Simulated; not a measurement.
GaAs under strains and displacements

Theory: DFT PBEsol, scalar-relativistic, plane waves, PAW.

Cutoff 420 eV; k points 16×8×14 on the computed 2-atom cell (Γ-centred); Gaussian smearing, width 0.10 eV; no spin polarisation.

Reference cell:

```
CELL_PARAMETERS angstrom
2.67506 0.00000 0.00000
0.00000 5.26948 0.00000
0.00000 0.00000 2.82210
ATOMIC_POSITIONS crystal
Ga 0.00000 0.50000 0.64939
As 0.00000 0.00000 0.00061
```

Each variant moves atoms of this cell by the vectors given, if any (Å), and then applies a symmetric strain (tensor components, Cartesian axes). The reference cell isn't relaxed at this level. Energies are per atom at zero smearing, counted from the lowest variant. Pressure is positive in compression.

1. strain (xx yy zz yz xz xy, %) -2.94 -1.67 -1.23 0.00 0.00 0.12; moves: Ga1 (0.000, 0.000, -0.100); As2 (0.000, 0.000, 0.100)
2. no strain; moves: Ga1 (0.000, 0.045, 0.000)
3. strain (xx yy zz yz xz xy, %) 4.22 -1.62 -1.93 0.00 0.00 0.00; moves: Ga1 (0.000, 0.000, 0.250); As2 (0.000, 0.000, -0.250)
4. strain (xx yy zz yz xz xy, %) -8.55 1.79 -0.90 0.00 0.00 0.00; moves: Ga1 (0.000, 0.000, -0.060); As2 (0.000, 0.000, 0.060)
5. strain (xx yy zz yz xz xy, %) 6.53 4.14 2.91 0.00 0.00 0.00; moves: Ga1 (0.000, 0.000, -0.250); As2 (0.000, 0.000, 0.250)
6. strain (xx yy zz yz xz xy, %) 0.56 -2.86 -0.27 0.00 0.00 0.00; moves: Ga1 (0.000, 0.000, -0.060); As2 (0.000, 0.000, 0.060)
7. strain (xx yy zz yz xz xy, %) -0.51 -1.43 -2.47 0.00 0.00 0.00; moves: Ga1 (0.000, 0.000, -0.150); As2 (0.000, 0.000, 0.150)
8. strain (xx yy zz yz xz xy, %) -2.67 6.73 5.93 0.00 0.00 0.00; moves: Ga1 (0.000, 0.000, 0.060); As2 (0.000, 0.000, -0.060)
9. strain (xx yy zz yz xz xy, %) -0.65 4.68 -1.98 0.00 0.00 0.00; moves: Ga1 (0.000, 0.000, 0.060); As2 (0.000, 0.000, -0.060)

```tsv
variant	ΔE (meV/atom)	P (GPa)	largest force (eV/Å)	gap on mesh (eV)	space group
1	?	?	?	?	?
2	?	?	?	?	?
3	14.8	-2.94	0.01	0	Pmm2
4	90.5	4.37	0.05	0	Pmm2
5	138.7	-8.91	0.02	0	Pmm2
6	0.0	-2.45	0.03	0	Pmm2
7	3.1	-1.12	0.03	0	Pmm2
8	116.2	-6.35	0.09	0	Pmm2
9	?	?	?	?	?
```

Q: Give the withheld rows.

A:
| variant | ΔE (meV/atom) | P (GPa) | largest force (eV/Å) | gap on mesh (eV) | space group |
| --- | --- | --- | --- | --- | --- |
| 1 | 0.9 | -0.05 | 0.03 | 0 | P2 |
| 2 | 8.4 | -3.62 | 0.09 | 0 | Pm |
| 9 | 21.2 | -3.96 | 0.10 | 0 | Pmm2 |

This form isn't the usual stable structure of the compound.

Timing: 9 timed runs behind this (PBEsol single point; inputs of 2 atoms) took 14 to 26 s of wall time each (median 18 s), on one thread (processor not recorded). The program was a development build.
